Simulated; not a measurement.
Input file:

```yaml
crystal:
  lattice:
    - [9.0, 0.0, 0.0]
    - [0.0, 9.3, 0.0]
    - [0.0, 0.0, 3.7049259902]
  atoms:
    - { symbol: V, position: [0.5, 0.5, 0.0], spin: 1.5 }
    - { symbol: "N", position: [0.5, 0.5, 0.5], spin: 0.5 }
basis:
  ecutwfc: 420
kpoints:
  mp_grid: { grid: [1, 1, 17] }
hamiltonian:
  xc: pbe
scf:
  occupations: { method: gaussian, width: 0.05 }
output:
  forces: true
  stress: true
  eigenvalues: true
  populations: true
  write_density: true
  write_potential: true
  elf: true
  volumetric_format: npy
magnetization:
  spin_polarized: true
relax:
  adjacent_minimum: "off"
  f_tol: 0.01
  max_steps: 45
  cell: { fix: [a, b, alpha, beta, gamma], stress_tol: 0.03 }
```

Run as
```bash
dft run input.yaml --threads 2 --pin off --max-ram 5120MiB --backend cpu --events-out ev --progress --plain --runs-dir out
```

Computed with an electronic-structure code, DFT PBE, scalar-relativistic, plane waves, PAW.

Part of what the program printed, abridged (final results; tables in files aren't shown):

```
the starting moments were not kept: 1 of 2 ended reversed and 1 kept their direction, counting a site from 0.1 μB. The largest reversed, site 1 (counted from 0, in the order of the report's site_moments_mub), started with +0.5 μB and closes at -1.7e-1 μB in its sphere.
SCF 5 converged in 10 iterations: F = -3293.688855 eV  dr2 = 3.97e-12
WARN: The output density's exchange-correlation potential varies sharply where the density is thin. Do not read a vacuum level from v_tot or v_xc, or from such a field of the output density. On a cell that repeats whose density bears no net charge and no dipole along the vacuum's axis use v_es (v_loc + v_h of the components); under efield.dipole_correction with no amplitude use v_es + v_field, which holds any external_charges[].barrier, or the levels of the report's work_function block, which leave it out; under a non-zero efield.amplitude the vacuum is tilted and has no level; on a cell that repeats and bears such a dipole with no correction it is tilted too, and efield.dipole_correction wi ...
SCF converged after 10 iterations
Magnetization: 2.0000 μB (10.0000 up, 8.0000 down)
Absolute magnetization: 2.4310 μB (∫|ρ↑−ρ↓|, with the PAW one-centre terms)
Spin contamination: 0.0405 ħ² per cell (⟨S²⟩ above its minimum at these occupations)
Per-site moments (μB) at R_I (Å): [(1.33242826, 0.74864299), (-0.17160332, 0.74864299)]
Free energy (F): -3293.688855 eV
Harris-Foulkes:  -3293.688855 eV  (|F-HF|=3.18e-12)
Internal energy: -3293.679505 eV  (E = F + TS)
E sigma→0 (E₀):  -3293.684180 eV
Entropy (-TS):   -0.009351 eV (-4.675 meV/atom)
Fermi energy:    -2.756427 eV
--- Per-component energies (eV) ---
  E_band       = -443.577821
  E_kinetic    = 462.090337
  E_local      = -4348.837789  (includes V_loc(G=0)·N_el)
  E_nonlocal   = 3.730305
  E_hartree    = 1947.302026
  E_xc         = -186.134738
  E_vxc        = -235.535315  (∫ρ·V_xc dr)
  E_paw        = -1241.958054  (= ΣΔE_a)
  E_vpaw       = -219.629881  (= ΣTr[D̂ρ^β])
  E_aug_tail   = 0.000362  (compensation charges beyond the density's cutoff)
  E_ewald      = 70.128047
  E_smearing   = -0.009351  (= −TS)
--- Forces (eV/Å), atoms counted from 1 ---
  atom   1  V      0.00000000     0.00000000     0.00000000
  atom   2  N      0.00000000     0.00000000     0.00000000
--- Stress (GPa, compression-positive) ---
       -0.004472       0.000000       0.000000
        0.000000      -0.002925       0.000000
        0.000000       0.000000      -0.012466
  P = ⅓ Tr σ = -0.0066 GPa (-0.066 kbar)
--- Band table (eV; the first three rows and the last of 18) ---
  k-point 0 ↑: bands = ["-67.5129", "-41.4517", "-41.4514", "-41.3448", "-15.8298", "-4.0534", "-4.0523", "-3.2111", "-3.1325", "-3.1000", "-2.8390", "-2.5187", "-2.5184", "0.4548"]
  k-point 1 ↑: bands = ["-67.5129", "-41.4516", "-41.4513", "-41.3459", "-15.7914", "-4.1810", "-4.1800", "-3.5399", "-3.0964", "-2.9706", "-2.8353", "-2.3576", "-2.3571", "0.5146"]
  k-point 2 ↑: bands = ["-67.5128", "-41.4513", "-41.4509", "-41.3491", "-15.6784", "-4.4614", "-4.4607", "-4.1018", "-3.0860", "-2.8467", "-2.8245", "-1.9774", "-1.9762", "0.6695"]
  k-point 8 ↓: bands = ["-65.6878", "-40.3911", "-39.2176", "-39.2171", "-14.6693", "-7.2767", "-5.4989", "-5.4984", "-0.9075", "-0.6972", "-0.4372", "1.7322", "1.7336", "2.7922"]
--- Relaxed structure (4 steps of the walk, 4 accepted, 1 SCFs on fresh bases) ---
  F+E_penalty+E_count = -3293.68885535 eV   max|allowed force component| = 2.209e-29 eV/Å   (the final SCF, on the basis selected at the relaxed cell)
  cell:  # Å, volume = 303.8129 Å³
    - [9.0, 0.0, 0.0]
    - [0.0, 9.3, 0.0]
    - [0.0, 0.0, 3.62978422]
  atoms:
    - { symbol: V, position: [0.5, 0.5, 0.0] }
    - { symbol: N, position: [0.5, 0.5, 0.50000000] }
--- Löwdin populations: 2 sites ---
  site symbol q [e]    m [muB]
     0      V     11.9267     2.2536
     1      N      5.9756    -0.2685
  spilling = 0.005428 (of n_electrons = 18.000000)
```

The relaxation met its thresholds.

The run took 13 s on 2 threads of Intel(R) Xeon(R) Platinum 8488C (Sapphire Rapids), on a shared host, peak memory 0.56 GiB.

The cell holds one magnetic atom, so it can only be ferromagnetic; an antiferromagnetic order may lie lower.